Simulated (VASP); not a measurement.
# Plane-wave cutoff (eV) for one kind of calculation, compounds with C, N, O or F against materials without C, N, O and F

VASP 6.6.1, equation of state with LDA. Wanted: equilibrium volume within 0.2 %; bulk modulus within 1 %.

For each material the setting was tightened step by step while the others stayed fixed. A value counts as enough if it and every tighter one keep the quantity within half of the tolerance of the tightest run.

| Material | Equilibrium volume: plane-wave cutoff (eV) | Bulk modulus: plane-wave cutoff (eV) |
|---|---|---|
| TiAl (P4/mmm) | 410 | 320 |
| TlCl (Pm-3m) | 460 | 460 |
| MgO (Fm-3m) | 460 | 460 |
| WS₂ (R3m) | 300 | 260 |
| CaO (Fm-3m) | 400 | 460 |
| SiC (P6_3mc) | ≤ 320 | 400 |
| PbS (Cmcm) | 300 | 300 |
| TiO₂ (P4_2/mnm) | 400 | 400 |
| AgCl (Fm-3m) | 340 | 390 |
| KTaO₃ (Pm-3m) | ≤ 320 | 460 |

A ≤ means that even the loosest run tried was enough; a > means that the value before the tightest run was still off, so the need isn't settled.

Compounds with C, N, O or F here need 400 to 460 eV, materials without C, N, O and F 260 to 460 eV (bulk modulus); the medians are 460 and 320 eV.

Run times: 10 timed runs behind this (LDA relaxation; inputs of 2 to 6 atoms) took 8 min to 2.1 h of wall time each (median 16 min), on 1 to 8 MPI ranks of various AMD EPYC and Intel Xeon processors. Launch command of the longest: `mpirun -np 1 vasp_std > vasp.out`. The hosts were shared with other jobs, which can slow a run.
